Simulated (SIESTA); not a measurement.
# PbO (Litharge) under changes of volume

One of the cells (19.940 Å³/atom); the others are scaled copies at fixed shape and fractional positions:

```
Pb O
1.0
     3.99000    0.00000    0.00000
     0.00000    3.99000    0.00000
     0.00000    0.00000    5.01000
Pb O
2 2
Cartesian
  1.9950 0.0000 3.8076
  0.0000 1.9950 1.2024
  1.9950 1.9950 0.0000
  0.0000 0.0000 0.0000
```

- Program: SIESTA 5.4.2
- Functional: PBE
- Potentials or basis: SG15 1.2 (PBE files) or PseudoDojo by element
- Basis: DZP (energy shift 0.003 Ry; two zetas on semicore shells)
- Grid cutoff: 800 Ry
- Energy shift: 0.003 Ry
- k mesh: 7 × 7 × 6
- Occupations: fermi-dirac, width 0.05 eV
- Spin: no spin polarisation

| volume (Å³/atom) | energy over the lowest point (meV/atom) | pressure (GPa) | gap on the mesh (eV) | largest force (eV/Å) |
| --- | --- | --- | --- | --- |
| 18.744 | 96.27 | 13.2 | 1.26 | 1.514 |
| 19.142 | 66.84 | 10.5 | 1.30 | 1.142 |
| 19.541 | 43.37 | 8.3 | 1.33 | 0.830 |
| 19.940 | ? | ? | ? | ? |
| 20.339 | 12.39 | 4.3 | 1.40 | 0.233 |
| 20.738 | 4.11 | 2.4 | 1.42 | 0.035 |
| 21.136 | 0.00 | 1.0 | 1.45 | 0.275 |

What does the run at 19.940 Å³/atom give?

Energy over the lowest point 25.35 meV/atom; pressure 6.2 GPa; gap on the mesh 1.37 eV; largest force 0.537 eV/Å.

Worked out: A Birch-Murnaghan fit of order 3 (a polynomial in V^(-2/3)) to the other rows has its minimum at 21.36 Å³/atom, just outside them, with B0 = V·E''(V) = 80 GPa and B' = 3.6 at fixed shape and positions, which overstates the stiffness. It gives 25.36 meV/atom at 19.940 Å³/atom, against the run's 25.35, and -dE/dV = 6.2 GPa, against 6.2. A straight line through the other rows of the gap, of slope 1.57 eV per unit of ln V, gives 1.36 eV, against the run's 1.37.

Energies are extrapolated to zero smearing.

Caveats: spin-orbit coupling is left out, which as a rule narrows the gap of such compounds by several tenths of an eV; an odd mesh through Γ misses points on the zone boundary, where band edges often lie; the basis of atomic orbitals isn't converged, which shifts pressures, moduli and gaps; forces of over 1 eV/Å show positions far from the minimum, so gaps and moduli don't describe the material at rest (some runs).

Run times: 7 timed runs behind this (PBE single point; inputs of 4 atoms) needed 1.8 to 2.2 min of wall time each (median 1.9 min), on one thread of Intel Xeon Platinum 8488C (Sapphire Rapids). Launch command of the longest: `siesta < PbO.fdf > PbO.out 2>&1`. The hosts were shared, so the times are rough.
